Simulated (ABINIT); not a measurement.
# BePd (Pm-3m) in ABINIT: reference runs

Aim: a first look at BePd with PBE, on the cell as given and on a disturbed one.

Program: ABINIT 10.8.3 (patched build). These are calculated values, not measurements. Logs are shortened: lines on timing, memory, paths and dates and some standing lists are left out, and cuts for length are marked. The log counts tension as positive stress, the text compression.

## Step 1: The crystal as given

Symmetry: Pm-3m, No. 221, cubic system. Conventional cell: a = 2.813 Å, b = 2.813 Å, c = 2.813 Å, α = 90.00°, β = 90.00°, γ = 90.00°. Around Pd (site symmetry m-3m) lie 8 Be at 2.44 Å. Around Be (site symmetry m-3m) lie 8 Pd at 2.44 Å.

## Step 2: Single point, PBE

Input file run.abi:

```
pp_dirpath "./"
pseudos "Pd.GGA_PBE-JTH.xml, Be.GGA_PBE-JTH.xml"

acell 2.813 2.813 2.813 Angstrom
rprim
     1.0000000000     0.0000000000     0.0000000000
     0.0000000000     1.0000000000     0.0000000000
     0.0000000000     0.0000000000     1.0000000000
ntypat 2
znucl 46 4
natom 2
typat 1 2
xred
     0.5000000000     0.5000000000     0.5000000000
     0.0000000000     0.0000000000     0.0000000000

ecut 598.650497 eV
pawecutdg 44.0

kptopt 1
ngkpt 9 9 9
nshiftk 1
shiftk 0.0 0.0 0.0

ixc 11

nband 15
occopt 3
tsmear 0.05 eV

nstep 100
tolvrs 1.0e-9

iomode 3
prtwf 0
prtden 0
prteig 0
prtebands 0
enunit 2
```

Potentials or basis: JTH PAW PBE v2.0.

Run with:

```
> abinit run.abi > log 2>&1
```

run.abo:

```text
.Version 10.8.3 of ABINIT
 Symmetries : space group Pm -3 m (#221); Bravais cP (primitive cubic)
================================================================================
 Values of the parameters that define the memory need of the present run
     intxc =       0    ionmov =       0      iscf =      17    lmnmax =      18
     lnmax =       6     mgfft =      24  mpssoang =       3    mqgrid =    3001
     natom =       2  nloc_mem =       2    nspden =       1   nspinor =       1
    nsppol =       1      nsym =      48    n1xccc =       1    ntypat =       2
    occopt =       3   xclevel =       2
       mpw =         751          nfft =       13824          nkpt =          35
 PAW method is used; the additional fine FFT grid is defined by:
   mgfftf=        32    nfftf =     32768
================================================================================
================================================================================

--------------------------------------------------------------------------------
------------- Echo of variables that govern the present computation ------------
--------------------------------------------------------------------------------
 -outvars: echo values of preprocessed input variables --------
            acell      5.3157995922E+00  5.3157995922E+00  5.3157995922E+00 Bohr
              amu      1.06420000E+02  9.01218200E+00
             ecut      2.20000000E+01 Hartree
           enunit           2
              ixc          11
         kptrlatt        9    0    0      0    9    0      0    0    9
          kptrlen      4.78421963E+01
            natom           2
            nband          15
            ngfft          24      24      24
          ngfftdg          32      32      32
             nkpt          35
            nstep         100
             nsym          48
           ntypat           2
           occopt           3
        pawecutdg      4.40000000E+01 Hartree
         pawxcdev           0
           prtden           0
        prtebands           0
           prteig           0
            prtwf           0
          spgroup         221
           tolvrs      1.00000000E-09
           tsmear      1.83746611E-03 Hartree
            typat      1  2
           useylm           1
           xangst      1.4065000000E+00  1.4065000000E+00  1.4065000000E+00
                       0.0000000000E+00  0.0000000000E+00  0.0000000000E+00
            xcart      2.6578997961E+00  2.6578997961E+00  2.6578997961E+00
                       0.0000000000E+00  0.0000000000E+00  0.0000000000E+00
             xred      5.0000000000E-01  5.0000000000E-01  5.0000000000E-01
                       0.0000000000E+00  0.0000000000E+00  0.0000000000E+00
            znucl       46.00000    4.00000

================================================================================

 chkinp: Checking input parameters for consistency.

================================================================================
== DATASET  1 ==================================================================

--- !DatasetInfo
iteration_state: {dtset: 1, }
dimensions: {natom: 2, nkpt: 35, mband: 15, nsppol: 1, nspinor: 1, nspden: 1, mpw: 751, }
cutoff_energies: {ecut:  22.0, pawecutdg:  44.0, }
electrons: {nelect:   2.20000000E+01, charge:   0.00000000E+00, occopt:   3.00000000E+00, tsmear:   1.83746611E-03, }
meta: {optdriver: 0, ionmov: 0, optcell: 0, iscf: 17, paral_kgb: 0, }
...

 Exchange-correlation functional for the present dataset will be:
  GGA: Perdew-Burke-Ernzerhof functional - ixc=11
  J.P.Perdew, K.Burke, M.Ernzerhof, PRL 77, 3865 (1996)

 Real(R)+Recip(G) space primitive vectors, cartesian coordinates (Bohr,Bohr^-1):
 R(1)=  5.3157996  0.0000000  0.0000000  G(1)=  0.1881185  0.0000000  0.0000000
 R(2)=  0.0000000  5.3157996  0.0000000  G(2)=  0.0000000  0.1881185  0.0000000
 R(3)=  0.0000000  0.0000000  5.3157996  G(3)=  0.0000000  0.0000000  0.1881185
 Unit cell volume ucvol=  1.5021240E+02 bohr^3
 Angles (23,13,12)=  9.00000000E+01  9.00000000E+01  9.00000000E+01 degrees

 Coarse grid specifications (used for wave-functions):

 getcut: wavevector=  0.0000  0.0000  0.0000  ngfft=  24  24  24
         ecut(hartree)=     22.000   => boxcut(ratio)=   2.13829

 Fine grid specifications (used for densities):

 getcut: wavevector=  0.0000  0.0000  0.0000  ngfft=  32  32  32
         ecut(hartree)=     44.000   => boxcut(ratio)=   2.01600

--- Pseudopotential description ------------------------------------------------
- pspini: atom type   1  psp file is ./Pd.GGA_PBE-JTH.xml
 Pseudopotential format is: paw10
 basis_size (lnmax)=  6 (lmn_size= 18), orbitals=   0   0   1   1   2   2
 Spheres core radius: rc_sph= 2.51164926
 Shapefunction is SIN type: shapef(r)=[sin(pi*r/rshp)/(pi*r/rshp)]**2
 Radius for shape functions =  2.51164926
 Compensation charge density is not taken into account in XC energy/potential

- pspini: atom type   2  psp file is ./Be.GGA_PBE-JTH.xml
 Pseudopotential format is: paw10
 basis_size (lnmax)=  4 (lmn_size=  8), orbitals=   0   0   1   1
 Spheres core radius: rc_sph= 1.60727588
 Shapefunction is SIN type: shapef(r)=[sin(pi*r/rshp)/(pi*r/rshp)]**2
 Radius for shape functions =  1.40108027
 Compensation charge density is not taken into account in XC energy/potential

   1.08998975E+03                                ecore*ucvol(ha*bohr**3)
--------------------------------------------------------------------------------

[... 7 lines left out ...]

     iter   Etot(hartree)      deltaE(h)  residm     nres2
 ETOT  1  -137.40135844395    -1.374E+02 6.834E+01 8.794E+01
 ETOT  2  -144.03773336044    -6.636E+00 1.312E-01 8.788E+01
 ETOT  3  -143.64301149531     3.947E-01 1.364E-01 1.569E+01
 ETOT  4  -143.65076057896    -7.749E-03 1.019E-01 6.799E+00
 ETOT  5  -143.64441997717     6.341E-03 6.277E-03 4.578E+00
 ETOT  6  -143.63541604402     9.004E-03 4.151E-03 2.250E+00
 ETOT  7  -143.63110734896     4.309E-03 4.762E-03 7.070E-01
 ETOT  8  -143.63058329484     5.241E-04 2.382E-03 3.004E-02
 ETOT  9  -143.63098037540    -3.971E-04 2.461E-03 8.678E-02
 ETOT 10  -143.63089864864     8.173E-05 1.278E-03 1.639E-02
 ETOT 11  -143.63088662016     1.203E-05 9.194E-04 3.829E-04
 ETOT 12  -143.63090038471    -1.376E-05 5.353E-04 5.446E-03
 ETOT 13  -143.63089062650     9.758E-06 2.763E-04 8.504E-04
 ETOT 14  -143.63089087217    -2.457E-07 1.299E-04 1.339E-04
 ETOT 15  -143.63089073263     1.395E-07 6.721E-05 1.632E-05
 ETOT 16  -143.63089077773    -4.509E-08 4.455E-05 4.468E-07
 ETOT 17  -143.63089078753    -9.805E-09 3.092E-05 1.510E-07
 ETOT 18  -143.63089078834    -8.142E-10 2.838E-05 1.873E-08
 ETOT 19  -143.63089078867    -3.301E-10 1.932E-05 8.425E-09
 ETOT 20  -143.63089078869    -1.830E-11 1.733E-05 2.150E-10

 At SCF step   20       nres2   =  2.15E-10 < tolvrs=  1.00E-09 =>converged.

 Cartesian components of stress tensor (hartree/bohr^3)
  sigma(1 1)= -9.95755487E-05  sigma(3 2)=  0.00000000E+00
  sigma(2 2)= -9.95755487E-05  sigma(3 1)=  0.00000000E+00
  sigma(3 3)= -9.95755487E-05  sigma(2 1)=  0.00000000E+00

--- !ResultsGS
iteration_state: {dtset: 1, }
comment   : Summary of ground state results
lattice_vectors:
- [  5.3157996,   0.0000000,   0.0000000, ]
- [  0.0000000,   5.3157996,   0.0000000, ]
- [  0.0000000,   0.0000000,   5.3157996, ]
lattice_lengths: [   5.31580,    5.31580,    5.31580, ]
lattice_angles: [ 90.000,  90.000,  90.000, ] # degrees, (23, 13, 12)
lattice_volume:   1.5021240E+02
convergence: {deltae: -1.830E-11, res2:  2.150E-10, residm:  1.733E-05, diffor: null, }
etotal    :  -1.43630891E+02
entropy   :   0.00000000E+00
fermie    :   4.17262536E-01
cartesian_stress_tensor: # hartree/bohr^3
- [ -9.95755487E-05,   0.00000000E+00,   0.00000000E+00, ]
- [  0.00000000E+00,  -9.95755487E-05,   0.00000000E+00, ]
- [  0.00000000E+00,   0.00000000E+00,  -9.95755487E-05, ]
pressure_GPa:   2.9296E+00
xred      :
- [  5.0000E-01,   5.0000E-01,   5.0000E-01, Pd]
- [  0.0000E+00,   0.0000E+00,   0.0000E+00, Be]
cartesian_forces: # hartree/bohr
- [ -0.00000000E+00,  -0.00000000E+00,  -0.00000000E+00, ]
- [ -0.00000000E+00,  -0.00000000E+00,  -0.00000000E+00, ]
force_length_stats: {min:   0.00000000E+00, max:   0.00000000E+00, mean:   0.00000000E+00, }
...

 Integrated electronic density in atomic spheres:
 ------------------------------------------------
 Atom  Sphere_radius  Integrated_density
    1        2.51165         17.09022288
    2        1.60728          2.53306668

================================================================================

 ----iterations are completed or convergence reached----

 Mean square residual over all n,k,spin=   44.255E-09; max=  17.328E-06
 reduced coordinates (array xred) for    2 atoms
       0.500000000000      0.500000000000      0.500000000000
       0.000000000000      0.000000000000      0.000000000000
 rms dE/dt=  0.0000E+00; max dE/dt=  0.0000E+00; dE/dt below (all hartree)
    1       0.000000000000      0.000000000000      0.000000000000
    2       0.000000000000      0.000000000000      0.000000000000

 cartesian coordinates (angstrom) at end:
    1      1.40650000000000     1.40650000000000     1.40650000000000
    2      0.00000000000000     0.00000000000000     0.00000000000000

 cartesian forces (hartree/bohr) at end:
    1     -0.00000000000000    -0.00000000000000    -0.00000000000000
    2     -0.00000000000000    -0.00000000000000    -0.00000000000000
 frms,max,avg= 0.0000000E+00 0.0000000E+00   0.000E+00  0.000E+00  0.000E+00 h/b

 cartesian forces (eV/Angstrom) at end:
    1     -0.00000000000000    -0.00000000000000    -0.00000000000000
    2     -0.00000000000000    -0.00000000000000    -0.00000000000000
 frms,max,avg= 0.0000000E+00 0.0000000E+00   0.000E+00  0.000E+00  0.000E+00 e/A
 length scales=  5.315799592179  5.315799592179  5.315799592179 bohr
              =  2.813000000000  2.813000000000  2.813000000000 angstroms
 Fermi (or HOMO) energy (hartree) =   0.41726   Average Vxc (hartree)=  -0.44253
 Eigenvalues (hartree) for nkpt=  35  k points:
 kpt#   1, nband= 15, wtk=  0.00137, kpt=  0.0000  0.0000  0.0000 (reduced coord)
  -3.28585   -2.72616   -1.46351   -1.46351   -1.46351    0.05804    0.20853    0.20853
   0.32812    0.32812    0.32812    0.61135    0.61135    0.61135    0.93665
      occupation numbers for kpt#   1
   2.00000    2.00000    2.00000    2.00000    2.00000    2.00000    2.00000    2.00000
   2.00000    2.00000    2.00000    0.00000    0.00000    0.00000    0.00000
 prteigrs : prtvol=0 or 1, do not print more k-points.

 Fermi (or HOMO) energy (eV) =  11.35429   Average Vxc (eV)= -12.04184
 Eigenvalues (   eV  ) for nkpt=  35  k points:
 kpt#   1, nband= 15, wtk=  0.00137, kpt=  0.0000  0.0000  0.0000 (reduced coord)
 -89.41249  -74.18260  -39.82417  -39.82417  -39.82417    1.57924    5.67443    5.67443
   8.92855    8.92855    8.92855   16.63569   16.63569   16.63569   25.48758
 prteigrs : prtvol=0 or 1, do not print more k-points.

--- !EnergyTerms
iteration_state     : {dtset: 1, }
comment             : Components of total free energy in Hartree
kinetic             :  1.49361341149710E+01
hartree             :  1.90835038991160E+01
xc                  : -5.14114655436367E+00
Ewald energy        : -1.01599007259112E+02
psp_core            :  7.25632314338066E+00
local_psp           : -6.17920139496151E+01
PAW spherical_terms : -1.63744333995624E+01
internal            : -1.43630640005185E+02
'-kT*entropy'       : -2.62566320942690E-04
total_energy        : -1.43630902571506E+02
total_energy_eV     : -3.90839596673212E+03
...

--- !EnergyTermsDC
iteration_state     : {dtset: 1, }
comment             : '"Double-counting" decomposition of free energy'
band_energy         : -1.77177726856946E+01
Ewald energy        : -1.01599007259112E+02
psp_core            :  7.25632314338066E+00
xc_dc               : -1.81736496381551E+01
PAW spherical_terms : -1.33965217827913E+01
internal            : -1.43630628222372E+02
'-kT*entropy'       : -2.62566320942690E-04
total_energy_dc     : -1.43630890788693E+02
total_energy_dc_eV  : -3.90839564610544E+03
...

--- !EnergyTermsWithPAWCore
iteration_state     : {dtset: 1, }
comment             : 'Components of total free energy, including PAW core contributions'
Total energy        : -5.06083846307095E+03
Total energy DC     : -5.06083845128813E+03
Total energy (eV)   : -1.37712430147140E+05
Total energy DC (eV): -1.37712429826514E+05
...

 Cartesian components of stress tensor (hartree/bohr^3)
  sigma(1 1)= -9.95755487E-05  sigma(3 2)=  0.00000000E+00
  sigma(2 2)= -9.95755487E-05  sigma(3 1)=  0.00000000E+00
  sigma(3 3)= -9.95755487E-05  sigma(2 1)=  0.00000000E+00

-Cartesian components of stress tensor (GPa)         [Pressure=  2.9296E+00 GPa]
- sigma(1 1)= -2.92961379E+00  sigma(3 2)=  0.00000000E+00
- sigma(2 2)= -2.92961379E+00  sigma(3 1)=  0.00000000E+00
- sigma(3 3)= -2.92961379E+00  sigma(2 1)=  0.00000000E+00

== END DATASET(S) ==============================================================
================================================================================

 -outvars: echo values of variables after computation  --------
            acell      5.3157995922E+00  5.3157995922E+00  5.3157995922E+00 Bohr
           etotal     -1.4363089079E+02
            fcart     -0.0000000000E+00 -0.0000000000E+00 -0.0000000000E+00
                      -0.0000000000E+00 -0.0000000000E+00 -0.0000000000E+00
           strten     -9.9575548682E-05 -9.9575548682E-05 -9.9575548682E-05
                       0.0000000000E+00  0.0000000000E+00  0.0000000000E+00
           xangst      1.4065000000E+00  1.4065000000E+00  1.4065000000E+00
                       0.0000000000E+00  0.0000000000E+00  0.0000000000E+00
             xred      5.0000000000E-01  5.0000000000E-01  5.0000000000E-01
                       0.0000000000E+00  0.0000000000E+00  0.0000000000E+00
 Calculation completed.
```

Wall time 21 s (1 thread of Arm Neoverse V1, shared host); peak memory 0.1 GiB.

What came out:

| Property | Result |
| --- | --- |
| Free energy | -3908.3956 eV |
| Pressure | 2.9 GPa |
| Band gap on the k mesh | none (metal or under the smearing width) |
| Valence electrons inside the program's atomic spheres | Pd 17.09; Be 2.53 |

Levels at points of the mesh, in eV from the Fermi level:
```
           k point  band 7  band 8  band 9  band 10  band 11  band 12  band 13  band 14  band 15
(0.00, 0.00, 0.00)   -5.68   -5.68   -2.43    -2.43    -2.43     5.28     5.28     5.28    14.13
```

## Step 3: Single point, PBE (atoms moved at random, drawn with an rms of 0.05 Å)

Input file run.abi:

```
# Pseudopotentials
pp_dirpath "./"
pseudos "Pd.GGA_PBE-JTH.xml, Be.GGA_PBE-JTH.xml"

# Structure
acell 2.813 2.813 2.813 Angstrom
rprim
     1.0000000000     0.0000000000     0.0000000000
     0.0000000000     1.0000000000     0.0000000000
     0.0000000000     0.0000000000     1.0000000000
ntypat 2
znucl 46 4
natom 2
typat 1 2
xred
     0.5000090000     0.5037460000     0.5108270000
     0.0196320000     0.0103280000     0.0015570000
chkprim 0
chksymtnons 0
tolsym 1.0e-6

# Plane-wave basis
ecut 598.650497 eV
pawecutdg 44.0

# k points
kptopt 1
ngkpt 9 9 9
nshiftk 1
shiftk 0.0 0.0 0.0

# Exchange and correlation
ixc 11

# Bands and occupations
nband 15
occopt 3
tsmear 0.00183747

# SCF cycle
nstep 100
tolvrs 1.0e-9

# Output
iomode 3
prtwf 0
prteig 0
prtebands 0
enunit 2
prtden 1
prtvha 1
prtvclmb 1
prtpot 1
```

Potentials or basis: JTH PAW PBE v2.0.

Run with:

```
> abinit run.abi > log 2>&1
```

run.abo:

```text
.Version 10.8.3 of ABINIT
 Symmetries : space group P1 (#  1); Bravais aP (primitive triclinic)
================================================================================
 Values of the parameters that define the memory need of the present run
     intxc =       0    ionmov =       0      iscf =      17    lmnmax =      18
     lnmax =       6     mgfft =      24  mpssoang =       3    mqgrid =    3001
     natom =       2  nloc_mem =       2    nspden =       1   nspinor =       1
    nsppol =       1      nsym =       1    n1xccc =       1    ntypat =       2
    occopt =       3   xclevel =       2
       mpw =         751          nfft =       13824          nkpt =         365
 PAW method is used; the additional fine FFT grid is defined by:
   mgfftf=        32    nfftf =     32768
================================================================================
================================================================================

[... 259 lines left out ...]
  sigma(1 1)= -1.02938576E-04  sigma(3 2)=  1.33604796E-06
  sigma(2 2)= -1.11757533E-04  sigma(3 1)=  5.56912458E-06
  sigma(3 3)= -1.13498559E-04  sigma(2 1)= -3.92685340E-06

-Cartesian components of stress tensor (GPa)         [Pressure=  3.2186E+00 GPa]
- sigma(1 1)= -3.02855745E+00  sigma(3 2)=  3.93078881E-02
- sigma(2 2)= -3.28802013E+00  sigma(3 1)=  1.63849302E-01
- sigma(3 3)= -3.33924289E+00  sigma(2 1)= -1.15532016E-01

== END DATASET(S) ==============================================================
================================================================================

 -outvars: echo values of variables after computation  --------
            acell      5.3157995922E+00  5.3157995922E+00  5.3157995922E+00 Bohr
           etotal     -1.4363056938E+02
            fcart      4.6021257553E-03  1.6060518026E-03 -2.1840086597E-03
                      -4.6021257553E-03 -1.6060518026E-03  2.1840086597E-03
           strten     -1.0293857551E-04 -1.1175753267E-04 -1.1349855898E-04
                       1.3360479614E-06  5.5691245782E-06 -3.9268534022E-06
           xangst      1.4065253170E+00  1.4170374980E+00  1.4369563510E+00
                       5.5224816000E-02  2.9052664000E-02  4.3798410000E-03
             xred      5.0000900000E-01  5.0374600000E-01  5.1082700000E-01
                       1.9632000000E-02  1.0328000000E-02  1.5570000000E-03
 Calculation completed.
```

Run time: 2.9 min. Hardware: 1 thread of Arm Neoverse V1, shared host; peak memory 0.24 GiB.

Results:

```
Free energy                                           : -3908.3869 eV
Pressure                                              : 3.2 GPa
Largest force                                         : 0.275 eV/Å
Band gap on the k mesh                                : none (metal or under the smearing width)
Valence electrons inside the program's atomic spheres : Pd 17.10; Be 2.53
```

Forces on the atoms (eV/Å):
```
Pd   0.237  0.083 -0.112
Be  -0.237 -0.083  0.112
```
